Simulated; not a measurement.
# A sublattice moved along a line in CdTe

Method: DFT PBE, scalar-relativistic, plane waves, PAW. Cutoff 420 eV, Γ-centred 8×8×8 k-points, Gaussian smearing of 0.05 eV. No spin polarisation. Energies are free energies at this smearing, counted from the undisturbed cell; pressure is positive in compression.

The starting cell (as given, not relaxed at this level; it stands at 4.2 GPa):

```yaml
crystal:
  lattice:
    - [0.00000, 3.20500, 3.20500]
    - [3.20500, 0.00000, 3.20500]
    - [3.20500, 3.20500, 0.00000]
  atoms:
    - { symbol: Cd, position: [0.00000, 0.00000, 0.00000] }
    - { symbol: Te, position: [0.75000, 0.75000, 0.75000] }
```

Every Te atom is moved by x along the Cartesian unit vector (0.577, 0.577, 0.577); the cell and all other atoms stay fixed.

| x (Å) | ΔE (meV/cell) |
| --- | --- |
| -0.1000 | 23.0 |
| -0.0750 | 13.3 |
| -0.0500 | 6.1 |
| -0.0250 | 1.6 |
| 0.0000 | 0.0 |
| 0.0250 | 1.7 |
| 0.0500 | 7.0 |
| 0.0750 | 16.2 |
| 0.0875 | 22.4 |
| 0.1000 | 29.7 |

**Question.** Predict the force along x on the moved atoms (eV/Å) at each point.

**Answer.**
| x (Å) | force along x on the moved atoms (eV/Å) |
| --- | --- |
| -0.1000 | 0.43 |
| -0.0750 | 0.34 |
| -0.0500 | 0.24 |
| -0.0250 | 0.12 |
| 0.0000 | 0.00 |
| 0.0250 | -0.14 |
| 0.0500 | -0.29 |
| 0.0750 | -0.45 |
| 0.0875 | -0.54 |
| 0.1000 | -0.63 |

Timing: 10 of the runs behind this (PBE single point; inputs of 2 atoms) needed 1.6 to 3.8 s of wall time each (median 2.9 s), on 1 to 2 threads of AMD EPYC 9R45 (Zen 5) or Arm Neoverse V2. Launch command of the longest: `dft run input.yaml --threads 1 --pin off --max-ram 2560MiB --backend cpu --events-out ev --progress --plain --runs-dir out`. The hosts were shared, so the times are rough. The program was a development build.
